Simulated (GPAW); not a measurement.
Input of a GPAW 26.7.0 run:

run.py

```python
from ase import Atoms
from ase.dft.bandgap import bandgap
from ase.io import write
from ase.units import Bohr, GPa
from gpaw import GPAW, PW
from gpaw.elf import elf_from_dft_calculation

atoms = Atoms(['La', 'Se'],
              cell=[[0.0, 3.03, 3.03],
                    [3.03, 0.0, 3.03],
                    [3.03, 3.03, 0.0]],
              scaled_positions=[[0.0, 0.0, 0.0],
                                [0.5, 0.5, 0.5]],
              pbc=True)

calc = GPAW(mode=PW(800),
            xc='PBE',
            kpts={'size': (8, 8, 8), 'gamma': True},
            occupations={'name': 'methfessel-paxton', 'order': 0, 'width': 0.016},
            nbands=21,
            convergence={'density': 1e-05, 'energy': 1e-05},
            maxiter=150,
            txt='gpaw.txt')
atoms.calc = calc
energy = atoms.get_potential_energy()
forces = atoms.get_forces()
stress = atoms.get_stress()
calc.write('gs.gpw')
write('result.traj', atoms)
print(f'Energy: {energy:.6f} eV')
print('Forces (eV/A):')
print(forces.round(4))
print('Stress (GPa):', (stress / GPa).round(3))
print('Fermi level:', round(calc.get_fermi_level(), 4), 'eV')
print(f'Gap: {bandgap(calc)[0]:.4f} eV, direct: {bandgap(calc, direct=True)[0]:.4f} eV')

# fields on the real-space grid
write('density.cube', atoms, data=calc.get_pseudo_density() * Bohr**3)
write('potential.cube', atoms, data=calc.get_electrostatic_potential())
write('elf.cube', atoms, data=elf_from_dft_calculation(calc).data)
```

Potentials or basis: GPAW PAW data sets (gpaw-data 1.2.1), pw.

Run with:

```console
$ OMP_NUM_THREADS=1 python run.py
```

Question: Estimate the band gap on the k mesh.

Answer: None (metal or under the smearing width).

Question: Predict the pressure.

Answer: 1.7 GPa.

Caveat: one-centre terms of the f shell are cut off. Spin-orbit coupling is left out, which matters for the levels of La.

The PBE single point behind this (2 atoms in its input) took 35 s of wall time on one thread of Arm Neoverse V1. The host was shared with other jobs, which can slow a run.
